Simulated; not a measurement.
Y: the effect of functional

Y:

```
CELL_PARAMETERS angstrom
3.64254 0.00000 0.00000
-1.82127 3.15454 0.00000
0.00000 0.00000 11.84413
ATOMIC_POSITIONS crystal
Y 0.66667 0.33333 0.75000
Y 0.00000 0.00000 0.50000
Y 0.33333 0.66667 0.25000
Y 0.00000 0.00000 0.00000
```

Alike in all runs:

```yaml
Program: an electronic-structure code
Task: band structure
Potentials_or_basis: all-electron LAPW, scalar-relativistic
Basis_error_allowed: 0.002 eV/atom
k_mesh: 8 × 8 × 3
Occupations: fermi-dirac, width 0.05 eV
Spin: no spin polarisation
```

```csv
functional,cutoff,pressure (GPa)
PBEsol,117 eV (chosen from the basis error),?
LDA,118 eV (chosen from the basis error),-5.2
r2SCAN,118 eV (chosen from the basis error),-0.9
```

Problem. What does the run with functional PBEsol give?

Solution. Pressure -3.5 GPa.

Runs at the PBE level aren't shown here.

Run times: 3 timed runs behind this (inputs of 4 atoms) took 12 to 15 s of wall time each, on 2 threads of AMD EPYC 7R13 (Zen 3). The hosts were shared with other jobs. The program was a development build.
